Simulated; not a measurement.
Geometry optimisation: input, command and trajectory.

```yaml
crystal:
  lattice:
    - [2.0751737794, 3.5943064204, 0.0]
    - [0.0, 0.0, 6.8423431005]
    - [6.2255213382, -3.5943064204, 0.0]
  atoms:
    - { symbol: Ge, position: [0.5, 0.0628513234, 0.1666666667] }
    - { symbol: Ge, position: [0.0, 0.0628513234, 0.6666666667] }
    - { symbol: Sn, position: [0.5, 0.5628513234, 0.8333333333] }
    - { symbol: Ge, position: [0.0, 0.5628513234, 0.3333333333] }
    - { symbol: Sn, position: [0.5, 0.4371486766, 0.1666666667] }
    - { symbol: Ge, position: [0.0, 0.4371486766, 0.6666666667] }
    - { symbol: Ge, position: [0.5, 0.9371486766, 0.8333333333] }
    - { symbol: Ge, position: [0.0, 0.9371486766, 0.3333333333] }
basis:
  ecutwfc: 420
kpoints:
  mp_grid: { grid: [8, 6, 6] }
hamiltonian:
  xc: pbesol
scf:
  occupations: { method: gaussian, width: 0.1 }
output:
  forces: true
  stress: true
  eigenvalues: true
  write_density: true
  write_potential: true
  elf: true
  volumetric_format: npy
relax:
  adjacent_minimum: "off"
  f_tol: 0.015
  max_steps: 60
  cell: { stress_tol: 0.15 }
```

```bash
dft run input.yaml --threads 1 --pin off --max-ram 2560MiB --backend cpu --events-out ev --progress --plain --runs-dir out
```

Computed with DFT PBEsol, scalar-relativistic, plane waves, PAW.

Of 7 frames 6 are shown, positions in Å and forces in eV/Å; the SCF threshold varies from step to step. Steps run on the plane waves of an earlier cell, with a Pulay correction in the pressure. The basis is chosen afresh for the last frame, the zero of the energies, and at times for earlier ones too; energy and pressure step there, also at an unchanged geometry.

```xyz
8
Lattice="2.0752 3.5943 0.0000 0.0000 0.0000 6.8423 6.2255 -3.5943 0.0000" Properties=species:S:1:pos:R:3:forces:R:3 pbc="T T T" step=1 free_energy_over_end_meV_per_atom=57.50 pressure_GPa=1.29
Ge    2.0752    1.1981    0.4300    0.0107   -0.0062   -1.1174
Ge    4.1503   -2.3962    0.4300   -0.0029    0.0017    0.0795
Sn    6.2255   -1.1981    3.8512   -1.4419    0.8325    0.5493
Ge    2.0752   -1.1981    3.8512    1.0260   -0.5923    0.6833
Sn    2.0752    1.1981    2.9911    1.4419   -0.8325   -0.5493
Ge    4.1503   -2.3962    2.9911   -1.0260    0.5923   -0.6833
Ge    6.2255   -1.1981    6.4123   -0.0107    0.0062    1.1174
Ge    2.0752   -1.1981    6.4123    0.0029   -0.0017   -0.0795
8
Lattice="2.0911 3.6220 0.0000 -0.0152 0.0088 6.8833 6.2891 -3.6310 -0.0184" Properties=species:S:1:pos:R:3:forces:R:3 pbc="T T T" step=2 free_energy_over_end_meV_per_atom=22.10 pressure_GPa=-1.01
Ge    2.1265    1.1869    0.2375   -0.0746    0.0431    0.4526
Ge    4.1606   -2.4021    0.4265   -0.0148    0.0085    0.2896
Sn    6.1291   -1.1240    3.9452    0.6815   -0.3935   -0.3311
Ge    2.2132   -1.2778    3.9716   -0.3885    0.2243   -0.2845
Sn    2.2360    1.1237    2.9197   -0.6815    0.3935    0.3311
Ge    4.0607   -2.3445    2.8933    0.3885   -0.2243    0.2845
Ge    6.2386   -1.1872    6.6274    0.0746   -0.0431   -0.4526
Ge    2.1133   -1.2201    6.4384    0.0148   -0.0085   -0.2896
8
Lattice="2.0821 3.6063 0.0000 -0.0127 0.0073 6.8729 6.2545 -3.6111 -0.0154" Properties=species:S:1:pos:R:3:forces:R:3 pbc="T T T" step=3 free_energy_over_end_meV_per_atom=2.32 pressure_GPa=-0.43
Ge    2.1045    1.1891    0.2870    0.0104   -0.0060    0.1433
Ge    4.1461   -2.3938    0.4433   -0.0080    0.0046    0.1408
Sn    6.1447   -1.1434    3.9132    0.3271   -0.1889   -0.0574
Ge    2.1646   -1.2497    3.9308    0.0416   -0.0240   -0.0496
Sn    2.1792    1.1460    2.9443   -0.3271    0.1889    0.0574
Ge    4.0772   -2.3540    2.9266   -0.0416    0.0240    0.0496
Ge    6.2194   -1.1866    6.5705   -0.0104    0.0060   -0.1433
Ge    2.0957   -1.2099    6.4141    0.0080   -0.0046   -0.1408
8
Lattice="2.0744 3.5929 0.0000 0.0038 -0.0022 6.8723 6.2430 -3.6044 0.0046" Properties=species:S:1:pos:R:3:forces:R:3 pbc="T T T" step=4 free_energy_over_end_meV_per_atom=0.17 pressure_GPa=-0.09
Ge    2.0991    1.1833    0.2970   -0.0099    0.0057   -0.0278
Ge    4.1358   -2.3878    0.4753    0.0050   -0.0029    0.0055
Sn    6.1634   -1.1632    3.9404    0.0410   -0.0236   -0.0828
Ge    2.1663   -1.2507    3.9210   -0.0222    0.0128   -0.0064
Sn    2.1577    1.1495    2.9365   -0.0410    0.0236    0.0828
Ge    4.0804   -2.3558    2.9559    0.0222   -0.0128    0.0064
Ge    6.2220   -1.1970    6.5799    0.0099   -0.0057    0.0278
Ge    2.1110   -1.2188    6.4016   -0.0050    0.0029   -0.0055
8
Lattice="2.0775 3.5983 0.0000 0.0081 -0.0047 6.8565 6.2394 -3.6023 0.0099" Properties=species:S:1:pos:R:3:forces:R:3 pbc="T T T" step=5 free_energy_over_end_meV_per_atom=0.04 pressure_GPa=0.01
Ge    2.0990    1.1871    0.3000    0.0043   -0.0025    0.0070
Ge    4.1356   -2.3877    0.4742   -0.0040    0.0023   -0.0050
Sn    6.1653   -1.1607    3.9219   -0.0114    0.0066    0.0275
Ge    2.1658   -1.2504    3.9149    0.0039   -0.0022    0.0057
Sn    2.1597    1.1520    2.9444    0.0114   -0.0066   -0.0275
Ge    4.0817   -2.3566    2.9515   -0.0039    0.0022   -0.0057
Ge    6.2260   -1.1957    6.5664   -0.0043    0.0025   -0.0070
Ge    2.1119   -1.2193    6.3921    0.0040   -0.0023    0.0050
8
Lattice="2.0770 3.5975 0.0000 0.0058 -0.0034 6.8608 6.2372 -3.6011 0.0070" Properties=species:S:1:pos:R:3:forces:R:3 pbc="T T T" step=7 free_energy_over_end_meV_per_atom=0.00 pressure_GPa=0.00
Ge    2.0989    1.1865    0.2990    0.0001    0.0000   -0.0004
Ge    4.1337   -2.3866    0.4733   -0.0008    0.0004   -0.0003
Sn    6.1617   -1.1592    3.9256    0.0007   -0.0004    0.0003
Ge    2.1639   -1.2493    3.9166   -0.0003    0.0002   -0.0003
Sn    2.1583    1.1522    2.9423   -0.0007    0.0004   -0.0003
Ge    4.0791   -2.3551    2.9512    0.0003   -0.0002    0.0003
Ge    6.2211   -1.1935    6.5688   -0.0001    0.0000    0.0004
Ge    2.1093   -1.2178    6.3946    0.0008   -0.0004    0.0003
```

The run took 5.8 min on 1 thread of Intel(R) Xeon(R) 6975P-C (Granite Rapids), with other jobs on the host, peak memory 1.2 GiB.